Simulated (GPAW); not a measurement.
# TaC (Fm-3m) in GPAW: further runs

One crystal, TaC, is run at these levels: PBE; tasks: band structure.

Program: GPAW 26.7.0. These are calculated values, not measurements. Logs are shortened: lines on timing, memory, paths and dates and some standing lists are left out, and cuts for length are marked. The log counts tension as positive stress, the text compression.

### 1 The crystal as given

It takes space group Fm-3m (No. 225, cubic). The conventional cell has a = 4.446 Å, b = 4.446 Å, c = 4.446 Å, α = 90.00°, β = 90.00°, γ = 90.00°. Ta (site symmetry m-3m) has 6 C at 2.22 Å as nearest neighbours. C (site symmetry m-3m) has 6 Ta at 2.22 Å as nearest neighbours.

### 2 Band structure, PBE

File run.py:

```python
from ase import Atoms
from ase.dft.bandgap import bandgap
from ase.io import write
from ase.units import Bohr, GPa
from gpaw import GPAW, PW
from gpaw.elf import elf_from_dft_calculation

atoms = Atoms(['Ta', 'C'],
              cell=[[0.0, 2.223, 2.223],
                    [2.223, 0.0, 2.223],
                    [2.223, 2.223, 0.0]],
              scaled_positions=[[0.0, 0.0, 0.0],
                                [0.5, 0.5, 0.5]],
              pbc=True)

calc = GPAW(mode=PW(800),
            xc='PBE',
            kpts={'size': (10, 10, 10), 'gamma': True},
            occupations={'name': 'fermi-dirac', 'width': 0.05},
            nbands=19,
            convergence={'density': 1e-05, 'energy': 1e-05},
            maxiter=150,
            txt='gpaw.txt')
atoms.calc = calc
energy = atoms.get_potential_energy()
forces = atoms.get_forces()
stress = atoms.get_stress()
calc.write('gs.gpw')
write('result.traj', atoms)
print(f'Energy: {energy:.6f} eV')
print('Forces (eV/A):')
print(forces.round(4))
print('Stress (GPa):', (stress / GPa).round(3))
print('Fermi level:', round(calc.get_fermi_level(), 4), 'eV')
print(f'Gap: {bandgap(calc)[0]:.4f} eV, direct: {bandgap(calc, direct=True)[0]:.4f} eV')

# fields on the real-space grid
write('density.cube', atoms, data=calc.get_pseudo_density() * Bohr**3)
write('potential.cube', atoms, data=calc.get_electrostatic_potential())
write('elf.cube', atoms, data=elf_from_dft_calculation(calc).data)

path = atoms.cell.bandpath('GXWKGLUWLK,UX', npoints=100, eps=1e-4)
bs_calc = calc.fixed_density(kpts=path, symmetry='off', nbands=28,
                             convergence={'bands': 'CBM+6.0', 'eigenstates': 1e-6}, txt='bands.txt')
bs = bs_calc.band_structure()
bs.write('bs.json')
print(f'Gap on the path: {bandgap(bs_calc)[0]:.4f} eV')
```

Potentials or basis: GPAW PAW data sets (gpaw-data 1.2.1), pw.

Command:

```bash
> OMP_NUM_THREADS=1 python run.py
```

gpaw.txt:

```text
__  _  _
 | _ |_)|_||  |
 |__||  | ||/\| - 26.7.0

Input parameters:
  mode=PW(ecut=800.0),
  convergence={'density': 1e-05, 'energy': 1e-05},
  kpts=MonkhorstPack(size=(10, 10, 10), gamma=True),
  maxiter=150,
  nbands=19,
  occupations=Occupations(name='fermi-dirac', width=0.05),
  xc=XC(name='PBE')

Diagonalizing LCAO Hamiltonian
Converting LCAO to pw mode

              C

       Ta

Atoms  # Å, Bohr magnetons
|   | symbol |        x |        y |        z |    initial magnetic moments |
|---|--------|----------|----------|----------|-----------------------------|
| 0 |     Ta | 0.000000 | 0.000000 | 0.000000 | ( 0.0000,  0.0000,  0.0000) |
| 1 |      C | 2.223000 | 2.223000 | 2.223000 | ( 0.0000,  0.0000,  0.0000) |

Unit cell  # Å
| periodic |        x |        y |        z |  lengths |    angles |
|----------|----------|----------|----------|----------|-----------|
|      yes | 0.000000 | 2.223000 | 2.223000 | 3.143797 | 60.000000 |
|      yes | 2.223000 | 0.000000 | 2.223000 | 3.143797 | 60.000000 |
|      yes | 2.223000 | 2.223000 | 0.000000 | 3.143797 | 60.000000 |

Number of symmetries: 48
Symmetry operations  # r_c * U_cc + t_c -> r_c
|    | kind |            matrix            |
|----|------|------------------------------|
|  0 |  σ   |  1, 0, 0,  1, 0,-1,  1,-1, 0 |
|  1 |  C2  |  1, 0, 0,  1,-1, 0,  1, 0,-1 |
|  2 |  E   |  1, 0, 0,  0, 1, 0,  0, 0, 1 |
|  3 |  σ   |  1, 0, 0,  0, 0, 1,  0, 1, 0 |
|  4 |  C4  |  1, 0,-1,  1, 0, 0,  1,-1, 0 |
|  5 |  S6  |  1, 0,-1,  1,-1, 0,  1, 0, 0 |
|  6 |  σ   |  1, 0,-1,  0, 1,-1,  0, 0,-1 |
|  7 |  C3  |  1, 0,-1,  0, 0,-1,  0, 1,-1 |
|  8 |  S6  |  1,-1, 0,  1, 0, 0,  1, 0,-1 |
|  9 |  C4  |  1,-1, 0,  1, 0,-1,  1, 0, 0 |
| 10 |  C3  |  1,-1, 0,  0,-1, 1,  0,-1, 0 |
| 11 |  σ   |  1,-1, 0,  0,-1, 0,  0,-1, 1 |
| 12 |  σ   |  0, 1, 0,  1, 0, 0,  0, 0, 1 |
| 13 |  C4  |  0, 1, 0,  0, 1,-1, -1, 1, 0 |
| 14 |  C3  |  0, 1, 0,  0, 0, 1,  1, 0, 0 |
| 15 |  S6  |  0, 1, 0, -1, 1, 0,  0, 1,-1 |
| 16 |  C2  |  0, 1,-1,  1, 0,-1,  0, 0,-1 |
| 17 |  σ   |  0, 1,-1,  0, 1, 0, -1, 1, 0 |
| 18 |  S4  |  0, 1,-1,  0, 0,-1,  1, 0,-1 |
| 19 |  C4  |  0, 1,-1, -1, 1, 0,  0, 1, 0 |
| 20 |  C3  |  0, 0, 1,  1, 0, 0,  0, 1, 0 |
| 21 |  σ   |  0, 0, 1,  0, 1, 0,  1, 0, 0 |
| 22 |  S6  |  0, 0, 1,  0,-1, 1, -1, 0, 1 |
| 23 |  C4  |  0, 0, 1, -1, 0, 1,  0,-1, 1 |
| 24 |  S4  |  0, 0,-1,  1, 0,-1,  0, 1,-1 |
| 25 |  C3  |  0, 0,-1,  0, 1,-1,  1, 0,-1 |
| 26 |  C2  |  0, 0,-1,  0,-1, 0, -1, 0, 0 |
| 27 |  S6  |  0, 0,-1, -1, 0, 0,  0,-1, 0 |
| 28 |  S4  |  0,-1, 1,  1,-1, 0,  0,-1, 0 |
| 29 |  C4  |  0,-1, 1,  0, 0, 1, -1, 0, 1 |
| 30 |  C2  |  0,-1, 1,  0,-1, 0,  1,-1, 0 |
| 31 |  σ   |  0,-1, 1, -1, 0, 1,  0, 0, 1 |
| 32 |  C3  |  0,-1, 0,  1,-1, 0,  0,-1, 1 |
| 33 |  S6  |  0,-1, 0,  0, 0,-1, -1, 0, 0 |
| 34 |  S4  |  0,-1, 0,  0,-1, 1,  1,-1, 0 |
| 35 |  C2  |  0,-1, 0, -1, 0, 0,  0, 0,-1 |
| 36 |  C2  | -1, 1, 0,  0, 1, 0,  0, 1,-1 |
| 37 |  S6  | -1, 1, 0,  0, 1,-1,  0, 1, 0 |
| 38 |  S4  | -1, 1, 0, -1, 0, 1, -1, 0, 0 |
| 39 |  C3  | -1, 1, 0, -1, 0, 0, -1, 0, 1 |
| 40 |  S6  | -1, 0, 1,  0, 0, 1,  0,-1, 1 |
| 41 |  C2  | -1, 0, 1,  0,-1, 1,  0, 0, 1 |
| 42 |  C3  | -1, 0, 1, -1, 1, 0, -1, 0, 0 |
| 43 |  S4  | -1, 0, 1, -1, 0, 0, -1, 1, 0 |
| 44 |  C2  | -1, 0, 0,  0, 0,-1,  0,-1, 0 |
| 45 |  i   | -1, 0, 0,  0,-1, 0,  0, 0,-1 |
| 46 |  σ   | -1, 0, 0, -1, 1, 0, -1, 0, 1 |
| 47 |  C2  | -1, 0, 0, -1, 0, 1, -1, 1, 0 |

BZ-sampling:
  Number of BZ points: 1000
  Number of IBZ points: 47

  Monkhorst-Pack size: [10, 10, 10]
  Monkhorst-Pack shift: [0.05, 0.05, 0.05]

K-points  # in reciprocal-cell coordinates
|     |                                coordinates |     weight |
|-----|--------------------------------------------|------------|
|   0 | (  0.00000000,   0.00000000,   0.00000000) | 0.00100000 |
|   1 | (  0.10000000,   0.10000000,   0.00000000) | 0.00600000 |
|   2 | (  0.10000000,   0.10000000,   0.10000000) | 0.00800000 |
|   3 | (  0.20000000,   0.10000000,   0.10000000) | 0.01200000 |
|   4 | (  0.20000000,   0.20000000,   0.00000000) | 0.00600000 |
|   5 | (  0.20000000,   0.20000000,   0.10000000) | 0.02400000 |
|   6 | (  0.20000000,   0.20000000,   0.20000000) | 0.00800000 |
|   7 | (  0.30000000,   0.20000000,   0.10000000) | 0.02400000 |
|   8 | (  0.30000000,   0.20000000,   0.20000000) | 0.02400000 |
|   9 | (  0.30000000,   0.30000000,   0.00000000) | 0.00600000 |
| ... |                                            |            |
|  46 | (  0.50000000,   0.50000000,   0.50000000) | 0.00400000 |

Plane wave coefficients: 1158
Cutoff: 800.0 eV

Spin-components: 1 (collinear spins)
Bands:           19
Projectors:      11
Spin-degeneracy: 2
Datatype:        complex128

Parallelization:
  kpt:    1
  domain: 1
  band:   1

Density:
  Valence electrons: 17.0
  Components: 1
  Grid points: [21 21 21]
  Charge: 0.0  # |e|

Potential:
  Grid points: [21 21 21]

species:
  Ta:
    name:    Tantalum
    Z:       73.0
    valence: 13
    core:    60
    charge:  0.0  # [|e|]
    compensation charges:
      type: gauss
      rc: 0.42  # [Å]
      lmax: 2
    cutoffs:
      filter: 2.36  # [Å]
      core: 3.45  # [Å]
    projectors
    | kind |    occ | energy [eV] | rcut [Å] |
    |------|--------|-------------|----------|
    |   5s |  2.000 |     -72.790 |    1.365 |
    |   6s |  2.000 |      -5.429 |    1.365 |
    |   5p |  6.000 |     -39.427 |    1.349 |
    |   6p |  0.000 |      -1.396 |    1.349 |
    |   5d |  3.000 |      -3.603 |    1.307 |
    |    d |        |      23.609 |    1.307 |

    Using partial waves for Ta as LCAO basis

  C:
    name:    Carbon
    Z:       6.0
    valence: 4
    core:    2
    charge:  0.0  # [|e|]
    compensation charges:
      type: gauss
      rc: 0.20  # [Å]
      lmax: 2
    cutoffs:
      filter: 1.14  # [Å]
      core: 1.14  # [Å]
    projectors
    | kind |    occ | energy [eV] | rcut [Å] |
    |------|--------|-------------|----------|
    |   2s |  2.000 |     -13.751 |    0.635 |
    |   2p |  2.000 |      -5.284 |    0.635 |
    |    s |        |      13.461 |    0.635 |
    |    p |        |      21.927 |    0.635 |
    |    d |        |       0.000 |    0.635 |

    Using partial waves for C as LCAO basis

Reference energy: -425200.069516  # eV

eigensolver:
  PPCG
  Converge bands: occupied
  niter=2

density mixing:
  MSR1-Mixer
  Pratt-step length: 0.05
  Maximum mixing coefficient: 0.75
  Old densities: 10
  SVD Regularization: 0.005
  Good broyden scale: 1.0
  Trust region scale: 1.0
  Backstep threshold: 4.0
  History deletion threshold: 6.0
  Fourier metric: weight=20.0, sigma=0.015

occupation numbers:
  Fermi-Dirac:
    width: 0.0500  # eV

poisson solver:
  ecut: 6400.0  # eV

xc functional:
  name: PBE with 2 nearest neighbor stencil

convergence criteria:
- Maximum integral of absolute [dens]ity change: 1e-05 electrons / valence electron
- Maximum [total energy] change in last 3 cyles: 1e-05 eV / valence electron
- Maximum integral of absolute [eigenst]ate change: 4e-08 eV^2 / valence electron
maximum number of iterations: 150

SCF iterations
|iter     | |      energy | eigst |  dens |
|---------|-|-------------|-------|-------|
|iter:   1| |  -22.320796 | +0.03 |       |
|iter:   2| |  -21.722126 | -2.57 | -0.85 |
|iter:   3| |  -20.268828 | -1.47 | -0.91 |
|iter:   4| |  -20.278448 | -3.26 | -1.70 |
|iter:   5| |  -20.287432 | -3.49 | -1.93 |
|iter:   6| |  -20.287382 | -5.60 | -3.09 |
|iter:   7| |  -20.287381c| -7.10 | -3.74 |
|iter:   8| |  -20.287381c| -7.63c| -4.26 |
|iter:   9| |  -20.287381c| -9.34c| -5.42c|

Converged in 9 steps
Energy contributions relative to reference atoms: (reference = -425200.069516)

Energy contributions:
  Kinetic:          20.845272
  Coulomb:         -21.607272
  Zero:             -0.138518
  External:          0.000000
  Xc:              -19.385670
  Entropy:          -0.002386
  Spinorbit:         0.000000
  ----------------------------
  Free energy:     -20.288574
  Extrapolated:    -20.287381

dipole moment: (-15.958028, -15.958028, -15.958028)  # |e|*Ang

Fermi level: 14.192
Eigenvalues  # (at kpt = [0.000, 0.000, 0.000])
| band index |      eig [eV] | occ [0-2] |
|------------|---------------|-----------|
|          0 |       -54.361 |     2.000 |
|        ... |               |           |
|          3 |       -20.829 |     2.000 |
|          4 |        -0.572 |     2.000 |
|          5 |        12.907 |     2.000 |
|          6 |        12.907 |     2.000 |
|          7 |        12.907 |     2.000 |
|          8 |        13.738 |     2.000 |
[... 8 lines left out ...]
|         17 |        38.187 |     0.000 |
|         18 |        40.845 |     0.000 |

No gap
No difference between direct/indirect transitions

Forces  # eV/Ang
|       x |        y |        z |
|---------|----------|----------|
| 0.00000 |  0.00000 | -0.00000 |  # Ta   0
| 0.00000 | -0.00000 | -0.00000 |  # C    1

Stress tensor  # eV/Ang^3
|         x |         y |         z |
|-----------|-----------|-----------|
| -0.045253 |  0.000000 |  0.000000 |
|  0.000000 | -0.045253 |  0.000000 |
|  0.000000 |  0.000000 | -0.045253 |

# Writing to gs.gpw (mode='')
```

Wall time 50 s (1 thread of Arm Neoverse V1, shared host); peak memory 0.26 GiB.

What came out:

| Property | Result |
| --- | --- |
| Free energy | -20.2886 eV |
| Pressure | 7.3 GPa |
| Band gap along the path | none (metal or under the smearing width) |

Levels at the corners of the path, in eV from the Fermi level:
```csv
point,band 4,band 5,band 6,band 7,band 8,band 9,band 10,band 11,band 12,band 13
Γ,-35.02,-14.76,-1.29,-1.29,-1.29,-0.45,-0.45,-0.45,0.73,0.73
X,-35.27,-12.67,-4.57,-4.51,-1.73,-1.73,2.69,4.17,4.17,7.05
W,-35.28,-11.78,-5.25,-4.95,-4.95,1.67,1.67,4.18,5.10,6.48
K,-35.21,-11.89,-5.86,-4.85,-3.80,-0.56,3.22,4.06,6.38,6.46
Γ,-35.02,-14.76,-1.29,-1.29,-1.29,-0.45,-0.45,-0.45,0.73,0.73
L,-35.10,-10.33,-8.69,-5.44,-5.44,2.79,2.79,3.79,5.43,10.05
U,-35.21,-11.89,-5.86,-4.85,-3.80,-0.56,3.22,4.06,6.38,6.46
W,-35.28,-11.78,-5.25,-4.95,-4.95,1.67,1.67,4.18,5.10,6.48
L,-35.10,-10.33,-8.69,-5.44,-5.44,2.79,2.79,3.79,5.43,10.05
K,-35.21,-11.89,-5.86,-4.85,-3.80,-0.56,3.22,4.06,6.38,6.46
U,-35.21,-11.89,-5.86,-4.85,-3.80,-0.56,3.22,4.06,6.38,6.46
X,-35.27,-12.67,-4.57,-4.51,-1.73,-1.73,2.69,4.17,4.17,7.05
```

Caveat: spin-orbit coupling is left out, which moves the levels of the heavy elements.

### 3 Band structure, PBE, spin-orbit coupling, no magnetisation

Edit run.py of step 2 so:

```diff
@@ -1 +1,2 @@
+import numpy as np
 from ase import Atoms
@@ -6,2 +7,3 @@
 from gpaw.elf import elf_from_dft_calculation
+from gpaw.spinorbit import soc_eigenstates
 
@@ -17,3 +19,3 @@
             xc='PBE',
-            kpts={'size': (10, 10, 10), 'gamma': True},
+            kpts={'size': (7, 7, 7), 'gamma': True},
             occupations={'name': 'fermi-dirac', 'width': 0.05},
@@ -41,3 +43,3 @@
 
-path = atoms.cell.bandpath('GXWKGLUWLK,UX', npoints=100, eps=1e-4)
+path = atoms.cell.bandpath('GXWKGLUWLK,UX', npoints=60, eps=1e-4)
 bs_calc = calc.fixed_density(kpts=path, symmetry='off', nbands=28,
@@ -47 +49,7 @@
 print(f'Gap on the path: {bandgap(bs_calc)[0]:.4f} eV')
+
+soc = soc_eigenstates(bs_calc, theta=90, phi=0)
+np.savetxt('soc_bands.dat', soc.eigenvalues(), fmt='%.4f')
+mesh = soc_eigenstates('gs.gpw', theta=90, phi=0)
+np.savetxt('soc_mesh.dat', mesh.eigenvalues(), fmt='%.4f')
+print('Fermi level with spin-orbit coupling:', round(mesh.fermi_level, 4), 'eV')
```

Potentials or basis: GPAW PAW data sets (gpaw-data 1.2.1), pw.

Command:

```bash
> OMP_NUM_THREADS=1 python run.py
```

gpaw.txt:

```text
__  _  _
 | _ |_)|_||  |
 |__||  | ||/\| - 26.7.0

Input parameters:
  mode=PW(ecut=800.0),
  convergence={'density': 1e-05, 'energy': 1e-05},
  kpts=MonkhorstPack(size=(7, 7, 7), gamma=True),
  maxiter=150,
  nbands=19,
  occupations=Occupations(name='fermi-dirac', width=0.05),
  xc=XC(name='PBE')

Diagonalizing LCAO Hamiltonian
Converting LCAO to pw mode

              C

       Ta

Atoms  # Å, Bohr magnetons
|   | symbol |        x |        y |        z |    initial magnetic moments |
|---|--------|----------|----------|----------|-----------------------------|
| 0 |     Ta | 0.000000 | 0.000000 | 0.000000 | ( 0.0000,  0.0000,  0.0000) |
| 1 |      C | 2.223000 | 2.223000 | 2.223000 | ( 0.0000,  0.0000,  0.0000) |

Unit cell  # Å
| periodic |        x |        y |        z |  lengths |    angles |
|----------|----------|----------|----------|----------|-----------|
|      yes | 0.000000 | 2.223000 | 2.223000 | 3.143797 | 60.000000 |
|      yes | 2.223000 | 0.000000 | 2.223000 | 3.143797 | 60.000000 |
|      yes | 2.223000 | 2.223000 | 0.000000 | 3.143797 | 60.000000 |

Number of symmetries: 48
Symmetry operations  # r_c * U_cc + t_c -> r_c
|    | kind |            matrix            |
|----|------|------------------------------|
|  0 |  σ   |  1, 0, 0,  1, 0,-1,  1,-1, 0 |
|  1 |  C2  |  1, 0, 0,  1,-1, 0,  1, 0,-1 |
|  2 |  E   |  1, 0, 0,  0, 1, 0,  0, 0, 1 |
|  3 |  σ   |  1, 0, 0,  0, 0, 1,  0, 1, 0 |
|  4 |  C4  |  1, 0,-1,  1, 0, 0,  1,-1, 0 |
|  5 |  S6  |  1, 0,-1,  1,-1, 0,  1, 0, 0 |
[... 164 lines left out ...]

xc functional:
  name: PBE with 2 nearest neighbor stencil

convergence criteria:
- Maximum integral of absolute [dens]ity change: 1e-05 electrons / valence electron
- Maximum [total energy] change in last 3 cyles: 1e-05 eV / valence electron
- Maximum integral of absolute [eigenst]ate change: 4e-08 eV^2 / valence electron
maximum number of iterations: 150

SCF iterations
|iter     | |      energy | eigst |  dens |
|---------|-|-------------|-------|-------|
|iter:   1| |  -22.307705 | +0.02 |       |
|iter:   2| |  -21.709583 | -2.57 | -0.85 |
|iter:   3| |  -20.260661 | -1.48 | -0.91 |
|iter:   4| |  -20.272207 | -3.30 | -1.70 |
|iter:   5| |  -20.281005 | -3.48 | -1.93 |
|iter:   6| |  -20.280971 | -5.62 | -3.12 |
|iter:   7| |  -20.280972c| -7.11 | -3.75 |
|iter:   8| |  -20.280972c| -7.64c| -4.27 |
|iter:   9| |  -20.280972c| -9.30c| -5.42c|

Converged in 9 steps
Energy contributions relative to reference atoms: (reference = -425200.069516)

Energy contributions:
  Kinetic:          20.828808
  Coulomb:         -21.587052
  Zero:             -0.137627
  External:          0.000000
  Xc:              -19.382631
  Entropy:          -0.004940
  Spinorbit:         0.000000
  ----------------------------
  Free energy:     -20.283442
  Extrapolated:    -20.280972

dipole moment: (-15.959065, -15.959065, -15.959065)  # |e|*Ang

Fermi level: 14.200
Eigenvalues  # (at kpt = [0.000, 0.000, 0.000])
| band index |      eig [eV] | occ [0-2] |
|------------|---------------|-----------|
|          0 |       -54.370 |     2.000 |
|        ... |               |           |
|          3 |       -20.836 |     2.000 |
|          4 |        -0.567 |     2.000 |
|          5 |        12.903 |     2.000 |
|          6 |        12.903 |     2.000 |
|          7 |        12.903 |     2.000 |
|          8 |        13.748 |     2.000 |
[... 8 lines left out ...]
|         17 |        38.185 |     0.000 |
|         18 |        40.843 |     0.000 |

No gap
No difference between direct/indirect transitions

Forces  # eV/Ang
|        x |        y |        z |
|----------|----------|----------|
| -0.00000 | -0.00000 | -0.00000 |  # Ta   0
| -0.00000 |  0.00000 | -0.00000 |  # C    1

Stress tensor  # eV/Ang^3
|         x |         y |         z |
|-----------|-----------|-----------|
| -0.045523 | -0.000000 | -0.000000 |
| -0.000000 | -0.045523 | -0.000000 |
| -0.000000 | -0.000000 | -0.045523 |

# Writing to gs.gpw (mode='')
```

It took 29 s on 1 thread of Arm Neoverse V1, shared host; peak memory 0.24 GiB.

Results:

* Free energy: -20.2834 eV
* Pressure: 7.3 GPa
* Band gap along the path: none (metal or under the smearing width)

Levels at the corners of the path, in eV from the Fermi level:
| point | band 13 | band 14 | band 15 | band 16 | band 17 | band 18 | band 19 | band 20 |
| --- | --- | --- | --- | --- | --- | --- | --- | --- |
| Γ | -1.46 | -1.46 | -1.07 | -1.07 | -0.63 | -0.63 | -0.34 | -0.34 |
| X | -4.53 | -4.53 | -1.84 | -1.84 | -1.37 | -1.37 | 2.64 | 2.64 |
| W | -5.25 | -5.25 | -4.54 | -4.54 | 1.66 | 1.66 | 1.67 | 1.67 |
| K | -4.77 | -4.77 | -3.71 | -3.71 | -0.56 | -0.56 | 3.14 | 3.14 |
| Γ | -1.46 | -1.46 | -1.07 | -1.07 | -0.63 | -0.63 | -0.34 | -0.34 |
| L | -5.51 | -5.51 | -5.38 | -5.38 | 2.71 | 2.71 | 2.75 | 2.75 |
| U | -4.77 | -4.77 | -3.71 | -3.71 | -0.56 | -0.56 | 3.14 | 3.14 |
| W | -5.25 | -5.25 | -4.54 | -4.54 | 1.66 | 1.66 | 1.67 | 1.67 |
| L | -5.51 | -5.51 | -5.38 | -5.38 | 2.71 | 2.71 | 2.75 | 2.75 |
| K | -4.77 | -4.77 | -3.71 | -3.71 | -0.56 | -0.56 | 3.14 | 3.14 |
| U | -4.77 | -4.77 | -3.71 | -3.71 | -0.56 | -0.56 | 3.14 | 3.14 |
| X | -4.53 | -4.53 | -1.84 | -1.84 | -1.37 | -1.37 | 2.64 | 2.64 |

Caveat: spin-orbit coupling was added after a scalar SCF, so levels and gaps hold it while energy, forces, pressure and moments don't; this program's spin-orbit splittings come out too wide for heavy elements.
